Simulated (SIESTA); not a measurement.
# AlP (F-43m) in SIESTA: further runs, part 2 of 2

SIESTA 5.4.2. The steps go on from the part before.

## Step 3: Band structure, BLYP

AlP.fdf

```
SystemName                      AlP
SystemLabel                     AlP
NumberOfSpecies                 2
NumberOfAtoms                   2
%block ChemicalSpeciesLabel
  1  15 P
  2  13 Al
%endblock ChemicalSpeciesLabel

LatticeConstant                 1.0 Ang
%block LatticeVectors
     0.0000000000     2.7255000000     2.7255000000
     2.7255000000     0.0000000000     2.7255000000
     2.7255000000     2.7255000000     0.0000000000
%endblock LatticeVectors
AtomicCoordinatesFormat         Fractional
%block AtomicCoordinatesAndAtomicSpecies
     0.7500000000     0.7500000000     0.7500000000  1  P
     0.0000000000     0.0000000000     0.0000000000  2  Al
%endblock AtomicCoordinatesAndAtomicSpecies

%block kgrid.MonkhorstPack
    8   0   0  0.0
    0   8   0  0.0
    0   0   8  0.0
%endblock kgrid.MonkhorstPack
XC.Functional                   GGA
XC.Authors                      BLYP
PAO.BasisSize                   DZP
PAO.EnergyShift                 0.003 Ry
Mesh.Cutoff                     500 Ry
OccupationFunction              FD
ElectronicTemperature           0.05 eV
MaxSCFIterations                120
SCF.MustConverge                false
SCF.Mixer.Method                Pulay
SCF.Mixer.Weight                0.25
SCF.Mixer.History               8
SCF.DM.Tolerance                5.0e-05
SCF.H.Tolerance                 1.0e-03 eV
WriteForces                     true
Charge.Mulliken                 end
BandLinesScale                  ReciprocalLatticeVectors
%block BandLines
    1    0.000000   0.000000   0.000000  \Gamma
   12    0.500000   0.000000   0.500000  X
    6    0.500000   0.250000   0.750000  W
    4    0.375000   0.375000   0.750000  K
   13    0.000000   0.000000   0.000000  \Gamma
   11    0.500000   0.500000   0.500000  L
    8    0.625000   0.250000   0.625000  U
    4    0.500000   0.250000   0.750000  W
    9    0.500000   0.500000   0.500000  L
    8    0.375000   0.375000   0.750000  K
    1    0.625000   0.250000   0.625000  U
    4    0.500000   0.000000   0.500000  X
%endblock BandLines
```

Potentials or basis: PseudoDojo 0.4 standard (PBE files), DZP (energy shift 0.003 Ry).

Launch:

```bash
siesta AlP.fdf > AlP.out 2>&1
```

AlP.out:

```text
Version         : 5.4.2

[... 6 lines left out ...]
 NOTE: Please see the manual for full details and compatibility measures.

reinit: Reading from file AlP.fdf

reinit: -----------------------------------------------------------------------
reinit: System Name: AlP
reinit: -----------------------------------------------------------------------
reinit: System Label: AlP
reinit: -----------------------------------------------------------------------

initatom: Reading input for the pseudopotentials and atomic orbitals ----------
Species number:   1 Atomic number:   15 Label: P
Species number:   2 Atomic number:   13 Label: Al

Ground state valence configuration (from tables):   3s02  3p03  3d00  4f00
Ground state valence configuration (from tables):   3s02  3p01  3d00  4f00

---- Processing specs for species: P
Reading pseudopotential information in PSML from:
  P.psml
PSML file version: 1.1
Using libxc ids:  101 130
GGA--PBE XC_GGA_X_PBE--XC_GGA_C_PBE pb

---- Processing specs for species: Al
Reading pseudopotential information in PSML from:
  Al.psml
PSML file version: 1.1
Using libxc ids:  101 130
GGA--PBE XC_GGA_X_PBE--XC_GGA_C_PBE pb
[... 573 lines left out ...]

siesta: Stress tensor (static) (eV/Ang**3):
siesta:    -0.043723    0.000001    0.000001
siesta:     0.000001   -0.043723    0.000001
siesta:     0.000001    0.000001   -0.043723

siesta: Cell volume =         40.491937 Ang**3

siesta: Pressure (static):
siesta:                Solid            Molecule  Units
siesta:           0.00047620          0.00047620  Ry/Bohr**3
siesta:           0.04372298          0.04372295  eV/Ang**3
siesta:          70.05193796         70.05189523  kBar

Basis Enthalpy Calculation:
    Basis Pressure for species 1(P) :      0.2000000 GPa
    Basis Pressure for species 2(Al) :      0.2000000 GPa

    Orbital volume contribution        =           2.584560 eV
    (Free)E + p_basis*V_orbitals       =        -247.598322 eV
    (Free)Eharris+ p_basis*V_orbitals  =        -247.598322 eV

mulliken: Atomic and Orbital Populations:

Species: P
Atom  Qatom  Qorb
               3s      3s      3py     3pz     3px     3py     3pz     3px
               3Pdxy   3Pdyz   3Pdz2   3Pdxz   3Pdx2-y2
   1  4.660   1.327   0.214   0.225   0.225   0.225   0.761   0.761   0.761
              0.040   0.040   0.020   0.040   0.020

Species: Al
Atom  Qatom  Qorb
               3s      3s      3py     3pz     3px     3py     3pz     3px
               3Pdxy   3Pdyz   3Pdz2   3Pdxz   3Pdx2-y2
   2  3.340   0.623   0.272   0.092   0.092   0.092   0.448   0.448   0.448
              0.182   0.182   0.140   0.182   0.140

mulliken: Qtot =        8.000

Mulliken Atomic Populations:
Atom #   charge [q] valence [e]  Species
     1     0.340443    4.659557  P
     2    -0.340443    3.340443  Al
 Total    -0.000000

Job completed
```

Results:

* Free energy: -250.1829 eV
* Pressure: 7.0 GPa
* Band gap on the k mesh: 1.82 eV, indirect (least direct gap 3.78 eV)
* Band gap along the path: 1.82 eV, indirect (least direct gap 3.78 eV)

Levels at the corners of the path, in eV from the valence-band top:
```tsv
point	band 1	band 2	band 3	band 4	band 5	band 6	band 7	band 8	band 9
Γ	-11.45	0.00	0.00	0.00	3.90	4.70	4.70	4.70	8.93
X	-9.13	-5.28	-2.08	-2.08	1.82	2.65	11.44	11.44	12.32
W	-9.11	-4.90	-3.11	-2.75	4.53	6.12	6.31	6.73	11.56
K	-9.18	-5.00	-3.35	-1.71	2.65	5.29	8.82	9.00	9.87
Γ	-11.45	0.00	0.00	0.00	3.90	4.70	4.70	4.70	8.93
L	-9.81	-5.47	-0.76	-0.76	3.03	4.96	4.96	9.29	11.82
U	-9.18	-5.00	-3.35	-1.71	2.65	5.29	8.82	9.00	9.87
W	-9.11	-4.90	-3.11	-2.75	4.53	6.12	6.31	6.73	11.56
L	-9.81	-5.47	-0.76	-0.76	3.03	4.96	4.96	9.29	11.82
K	-9.18	-5.00	-3.35	-1.71	2.65	5.29	8.82	9.00	9.87
U	-9.18	-5.00	-3.35	-1.71	2.65	5.29	8.82	9.00	9.87
X	-9.13	-5.28	-2.08	-2.08	1.82	2.65	11.44	11.44	12.32
```

Caveat: the potentials were made for another functional, which shifts forces and pressure; the basis of atomic orbitals isn't converged, which shifts pressures, moduli and gaps.

## Step 4: Band structure, vdW-DF-cx

Edit AlP.fdf of step 3 so:

```diff
@@ -26,4 +26,4 @@
 %endblock kgrid.MonkhorstPack
-XC.Functional                   GGA
-XC.Authors                      BLYP
+XC.Functional                   VDW
+XC.Authors                      BH
 PAO.BasisSize                   DZP
@@ -57 +57,8 @@
 %endblock BandLines
+%block PAO.Basis
+  Al 2
+  n=3 0 2
+    7.039 0.000
+  n=3 1 2 P 1
+    9.500 0.000
+%endblock PAO.Basis
```

Launch:

```bash
siesta AlP.fdf > AlP.out 2>&1
```

It converged, with:

| Property | Result |
| --- | --- |
| Free energy | -252.5551 eV |
| Pressure | 2.9 GPa |
| Band gap on the k mesh | 1.50 eV, indirect (least direct gap 3.63 eV) |
| Band gap along the path | 1.50 eV, indirect (least direct gap 3.63 eV) |

Levels at the corners of the path, in eV from the valence-band top:
```tsv
point	band 2	band 3	band 4	band 5	band 6	band 7
Γ	0.00	0.00	0.00	3.67	4.57	4.57
X	-5.35	-2.13	-2.13	1.50	2.44	11.29
W	-4.95	-3.21	-2.87	4.30	6.05	6.13
K	-5.06	-3.48	-1.76	2.39	5.12	8.69
Γ	0.00	0.00	0.00	3.67	4.57	4.57
L	-5.59	-0.76	-0.76	2.86	4.78	4.78
U	-5.06	-3.48	-1.76	2.39	5.12	8.69
W	-4.95	-3.21	-2.87	4.30	6.05	6.13
L	-5.59	-0.76	-0.76	2.86	4.78	4.78
K	-5.06	-3.48	-1.76	2.39	5.12	8.69
U	-5.06	-3.48	-1.76	2.39	5.12	8.69
X	-5.35	-2.13	-2.13	1.50	2.44	11.29
```

Caveat: the potentials were made for another functional, which shifts forces and pressure; the basis of atomic orbitals isn't converged, which shifts pressures, moduli and gaps.

## Step 5: Overview

```csv
level,potentials or basis,gap on the mesh (eV),pressure (GPa)
AM05,"PseudoDojo 0.4 standard (PBEsol files), DZP (energy shift 0.003 Ry)",1.48,1.9
BLYP,"PseudoDojo 0.4 standard (PBE files), DZP (energy shift 0.003 Ry)",1.82,7.0
vdW-DF-cx,"PseudoDojo 0.4 standard (PBE files), DZP (energy shift 0.003 Ry)",1.50,2.9
```

Alike in all rows: task band structure; no spin polarisation; cell as given; k mesh 8 × 8 × 8; smearing fermi-dirac 0.05 eV; grid cutoff 500 Ry; energy shift 0.003 Ry.

Caveats: the potentials were made for another functional, which shifts forces and pressure; the basis of atomic orbitals isn't converged, which shifts pressures, moduli and gaps.

Total energies depend on the potentials used, so only differences within one code and one set of settings carry meaning.

## Step 6: Against experiment

Step 2. Measured gap of AlP: 2.505 eV (indirect; 4.2 K; a printed reference work, data compilation). This calculation gives 1.48 eV (-1.02 eV). The value is that of AM05 in an atomic basis (PseudoDojo 0.4 standard (PBEsol files), DZP (energy shift 0.003 Ry)), whose error adds to the functional's,, without temperature or zero-point motion. Semilocal functionals fall short of measured gaps as a rule.

Step 3. Against the measured gap of AlP, 2.505 eV (indirect; 4.2 K; a printed reference work, data compilation), the calculated 1.82 eV is off by -0.68 eV. The value is that of BLYP in an atomic basis (PseudoDojo 0.4 standard (PBE files), DZP (energy shift 0.003 Ry)), whose error adds to the functional's,, without temperature or zero-point motion. Semilocal functionals fall short of measured gaps as a rule.

Step 4. Measured gap of AlP: 2.505 eV (indirect; 4.2 K; a printed reference work, data compilation). This calculation gives 1.50 eV (-1.00 eV). The value is that of vdW-DF-cx in an atomic basis (PseudoDojo 0.4 standard (PBE files), DZP (energy shift 0.003 Ry)), whose error adds to the functional's,, without temperature or zero-point motion.
